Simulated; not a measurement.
MgSe, DFT, r2SCAN, PAW with the program's default frozen-core files, scalar-relativistic, on 1 thread of Arm Neoverse V2 (shared host).

Command: `dft run input.yaml --threads 1 --pin off --max-ram 2048MiB --backend cpu --events-out ev --progress --plain --runs-dir out`

```yaml
crystal:
  lattice:
    - [0.0, 2.9689276942, 2.9689276942]
    - [2.9689276942, 0.0, 2.9689276942]
    - [2.9689276942, 2.9689276942, 0.0]
  atoms:
    - { symbol: Mg, position: [-0.0225, -0.0225, -0.0225] }
    - { symbol: Se, position: [0.7725, 0.7725, 0.7725] }
kpoints:
  mp_grid: { grid: [7, 7, 7] }
scf:
  occupations: { method: fermi_dirac, width: 0.03 }
hamiltonian:
  xc: r2scan
  pseudopotentials: { kind: paw }
output:
  forces: true
  stress: true
  eigenvalues: true
  efg: { contact_densities: true }
  populations: true
```

Q: How large is the problem that the program sets up?

A: 44 irreducible k-points, 1363 plane waves at Γ, 17 bands.

Q: About how long does it take?

A: 11 s of wall time for 6 SCF iterations. Times on shared machines scatter by tens of per cent.
